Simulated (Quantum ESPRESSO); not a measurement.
**AlAs: equation of state with SOGGA**

AlAs:

```
As Al
1.0
     0.00000    2.83040    2.83040
     2.83040    0.00000    2.83040
     2.83040    2.83040    0.00000
As Al
1 1
Direct
  0.75000 0.75000 0.75000
  0.00000 0.00000 0.00000
```

| Property | Result |
| --- | --- |
| Program | Quantum ESPRESSO 7.5 |
| Task | equation of state |
| Functional | SOGGA |
| Potentials or basis | PseudoDojo 0.4.1 SR PBE standard |
| Cutoff | 1143 eV |
| Density cutoff | 4572 eV |
| k mesh | 8 × 8 × 8 |
| Occupations | fermi-dirac, width 0.05 eV |
| Spin | no spin polarisation |

```yaml
Equilibrium_volume: 22.72 Å³/atom
Bulk_modulus: 74 GPa
Pressure_derivative_of_the_bulk_modulus: 4.2
```

Energy against volume, from the lowest point:
```tsv
volume (Å³/atom)	energy (meV/atom)
21.314	22.22
21.768	9.79
22.221	2.56
22.675	0.00
23.128	1.65
23.582	7.09
24.035	15.94
```

All runs of the series together: 3 min on 1 thread of Arm Neoverse V2, with other jobs on the host.

Caveat: the potentials were made for another functional, which shifts forces and pressure; SOGGA exchange is joined with the correlation of PBE here.
